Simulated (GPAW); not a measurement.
SiC (Moissanite 3C): single point with PBEsol

**What was measured.**

“Insight into the structural, elastic and electronic properties of a new orthorhombic 6O-SiC polytype”, 2020, pmc:7200658 quotes, for a bulk crystal of SiC: band gap 2.4 eV (indirect).

SiC (Moissanite 3C):

```xyz
2
Lattice="0.0000 2.1790 2.1790 2.1790 0.0000 2.1790 2.1790 2.1790 0.0000" Properties=species:S:1:pos:R:3 pbc="T T T"
Si    0.0000    0.0000    0.0000
C     3.2685    3.2685    3.2685
```

```yaml
Program: GPAW 26.7.0
Task: single point
Functional: PBEsol
Potentials_or_basis: PAW data sets generated in the run's folder for this functional
Cutoff: 800 eV
Basis: pw
k_mesh: 10 × 10 × 10
Occupations: gaussian, width 0.1 eV
Spin: no spin polarisation
```

```
Pressure               : 1.0 GPa
Band gap on the k mesh : 1.24 eV, indirect (least direct gap 4.45 eV)
```

Levels at points of the mesh, in eV from the valence-band top:
```csv
k point,band 1,band 2,band 3,band 4,band 5,band 6,band 7
"(0.00, 0.00, 0.00)",-15.43,0.00,0.00,0.00,6.22,7.24,7.24
"(0.50, 0.50, 0.00)",-10.36,-7.84,-3.21,-3.21,1.24,4.19,13.95
"(0.50, 0.50, 0.50)",-11.83,-8.61,-1.06,-1.06,5.37,7.14,7.14
```

Run time: 11 s on 1 thread of Intel(R) Xeon(R) Platinum 8488C (Sapphire Rapids) (shared host), peak memory 0.15 GiB.

A measured gap of SiC is 2.4 eV (indirect; quoted in “Insight into the structural, elastic and electronic properties of a new orthorhombic 6O-SiC polytype”, 2020, pmc:7200658); the calculated 1.24 eV misses it by -1.16 eV. The value is that of PBEsol on a finite k mesh, which can miss the band edges, without temperature or zero-point motion. Semilocal functionals fall short of measured gaps as a rule.
